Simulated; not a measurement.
Input, command and steps of a relaxation.

```yaml
crystal:
  lattice:
    - [4.0932125207, 0.0, 0.0]
    - [-2.0466062603, 3.544826026, 0.0]
    - [0.0, 0.0, 6.6392754837]
  atoms:
    - { symbol: V, position: [0.0, 0.0, 0.0], spin: 2.86 }
    - { symbol: I, position: [0.6666666667, 0.3333333333, 0.7701556864] }
    - { symbol: I, position: [0.3333333333, 0.6666666667, 0.2298443136] }
basis:
  ecutwfc: 420
kpoints:
  mp_grid: { grid: [9, 9, 4] }
hamiltonian:
  xc: pbesol
scf:
  occupations: { method: gaussian, width: 0.02 }
output:
  forces: true
  stress: true
  eigenvalues: true
  populations: true
magnetization:
  spin_polarized: true
relax:
  adjacent_minimum: "off"
  f_tol: 0.008
  max_steps: 40
  cell: { stress_tol: 0.015, fix: [a, b, gamma] }
```

```bash
dft run input.yaml --threads 1 --pin off --max-ram 1331MiB --backend cpu --events-out ev --progress --plain --runs-dir out
```

All numbers below come from DFT PBEsol, scalar-relativistic, plane waves, PAW.

Of 6 frames 5 are shown, positions in Å and forces in eV/Å; the SCF threshold varies from step to step. Steps run on the plane waves of an earlier cell, with a Pulay correction in the pressure. The basis is chosen afresh for the last frame, the zero of the energies, and at times for earlier ones too; energy and pressure step there, also at an unchanged geometry. The mark taken_back stands on steps that the optimiser undid.

```xyz
3
Lattice="4.0932 0.0000 0.0000 -2.0466 3.5448 0.0000 0.0000 0.0000 6.6393" Properties=species:S:1:pos:R:3:forces:R:3 pbc="T T T" step=1 free_energy_over_end_meV_per_atom=0.30 pressure_GPa=-0.94
V     0.0000    0.0000    0.0000    0.0000    0.0000    0.0000
I     2.0466    1.1816    5.1133    0.0000    0.0000    0.0719
I     0.0000    2.3632    1.5260    0.0000    0.0000   -0.0719
3
Lattice="4.0932 0.0000 0.0000 -2.0466 3.5448 0.0000 0.0000 0.0000 6.6383" Properties=species:S:1:pos:R:3:forces:R:3 pbc="T T T" step=2 free_energy_over_end_meV_per_atom=0.42 pressure_GPa=-0.41 taken_back
V     0.0000    0.0000    0.0000    0.0000    0.0000    0.0000
I     2.0466    1.1816    5.1386    0.0000    0.0000   -0.0866
I     0.0000    2.3632    1.4997    0.0000    0.0000    0.0866
3
Lattice="4.0932 0.0000 0.0000 -2.0466 3.5448 0.0000 0.0000 0.0000 6.6336" Properties=species:S:1:pos:R:3:forces:R:3 pbc="T T T" step=3 free_energy_over_end_meV_per_atom=0.00 pressure_GPa=-0.70
V     0.0000    0.0000    0.0000    0.0000    0.0000    0.0000
I     2.0466    1.1816    5.1196    0.0000    0.0000    0.0009
I     0.0000    2.3632    1.5140    0.0000    0.0000   -0.0009
3
Lattice="4.0932 0.0000 0.0000 -2.0466 3.5448 0.0000 0.0000 0.0000 6.6296" Properties=species:S:1:pos:R:3:forces:R:3 pbc="T T T" step=4 free_energy_over_end_meV_per_atom=0.00 pressure_GPa=-0.69
V     0.0000    0.0000    0.0000    0.0000    0.0000    0.0000
I     2.0466    1.1816    5.1159    0.0000    0.0000   -0.0003
I     0.0000    2.3632    1.5137    0.0000    0.0000    0.0003
3
Lattice="4.0932 0.0000 0.0000 -2.0466 3.5448 0.0000 0.0000 0.0000 6.6187" Properties=species:S:1:pos:R:3:forces:R:3 pbc="T T T" step=6 free_energy_over_end_meV_per_atom=0.00 pressure_GPa=-0.69
V     0.0000    0.0000    0.0000    0.0000    0.0000    0.0000
I     2.0466    1.1816    5.1053    0.0000    0.0000   -0.0005
I     0.0000    2.3632    1.5134    0.0000    0.0000    0.0005
```

Spin-orbit coupling is left out, which matters for the bands of heavy elements. The cell holds one magnetic atom, so it can only be ferromagnetic; an antiferromagnetic order may lie lower. The cell holds layers, and where no dispersion correction was added their binding is poorly described.

The PBEsol cell relaxation behind this (3 atoms in its input) took 3.3 min (wall time) on one thread (processor not recorded). The program was a development build.
